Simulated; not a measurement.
One structure type, several compounds

The calculation used an electronic-structure code, DFT, PBEsol, all-electron LAPW, scalar-relativistic.

All compounds have space group I4/mmm with 3 atoms in the primitive cell. V0, B0 and B0′ come from third-order Birch–Murnaghan fits to pressures at five volumes, with shape and internal coordinates held; prototypes and MP cells needn't be known phases. No run is spin-polarised.

Where a row has no spin, whether a magnetic state lies lower isn't shown here.

No spin–orbit coupling, which matters for the heavy atoms here.

Hf2Au: Hf 4e (0.000 0.000 0.340), Au 2a (0.000 0.000 0.000); shape as in a = 3.23 Å, b = 3.23 Å, c = 11.61 Å, α = 90.00°, β = 90.00°, γ = 90.00°; COD 1510176, reported; 14×14×14 mesh, smearing 0.05 eV; no spin
Si2Mo: Si 4e (0.000 0.000 0.333), Mo 2a (0.000 0.000 0.000); shape as in a = 3.20 Å, b = 3.20 Å, c = 7.86 Å, α = 90.00°, β = 90.00°, γ = 90.00°; COD 1010282, reported, may be off; 16×16×16 mesh, smearing 0.08 eV; no spin
Ti2Pd: Ti 4e (0.000 0.000 0.340), Pd 2a (0.000 0.000 0.000); shape as in a = 3.09 Å, b = 3.09 Å, c = 10.05 Å, α = 90.00°, β = 90.00°, γ = 90.00°; COD 1522585, reported; 16×16×16 mesh, smearing 0.05 eV; no spin

Question: Order the compounds by bulk modulus, lowest first.
A. Hf2Au
B. Ti2Pd
C. Si2Mo

Answer: A (147 GPa), B (158 GPa), C (222 GPa).

Time and hardware: 19 timed runs behind this (inputs of 3 atoms) took 93 s to 7 min of wall time each (median 3.5 min), on one thread of Arm Neoverse V2 or Intel Xeon Platinum 8259CL (Skylake/Cascade Lake). Launch command: `dft run input.yaml --threads 1 --pin off --max-ram 4096MiB --backend cpu --events-out ev --progress --plain --runs-dir out`. The hosts were shared with other jobs. The program was a development build.
